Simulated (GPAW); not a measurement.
CaC2:

```xyz
3
Lattice="-1.9343 1.9343 3.2021 1.9343 -1.9343 3.2021 1.9343 1.9343 -3.2021" Properties=species:S:1:pos:R:3 pbc="T T T"
Ca    0.0000    0.0000    0.0000
C     0.0000    0.0000    2.5752
C     0.0000    0.0000    3.8290
```

The cell comes from a database or a generator and needn't be the stable form of this composition.

Base run:

| Quantity | Value |
| --- | --- |
| Program | GPAW 26.7.0 |
| Functional | r2SCAN |
| Potentials or basis | GPAW PAW data sets (gpaw-data 1.2.1) |
| Cutoff | 800 eV |
| Basis | pw |
| k mesh | 6 × 6 × 6 |
| Occupations | fermi-dirac, width 0.05 eV |
| Spin | no spin polarisation |

Its results: band gap on the k mesh 1.66 eV, indirect (least direct gap 2.72 eV).

Q: The run is repeated on the same cell with these changes: functional from r2SCAN to TB-mBJ; potentials or basis from GPAW PAW data sets (gpaw-data 1.2.1) to GPAW PAW data sets for LDA (gpaw-data 1.2.1). What comes out?

A: Band gap on the k mesh 2.70 eV, indirect (least direct gap 3.48 eV).

Caveats: a model potential gives levels but no total energy (some runs).

Wall-clock times with 3 atoms in the input: TB-mBJ single point, 77 s; r2SCAN band structure, 4.9 min. They ran on one thread of Arm Neoverse V2. The times give a sense of scale, and aren't a controlled comparison. The hosts were shared with other jobs, which can slow a run.
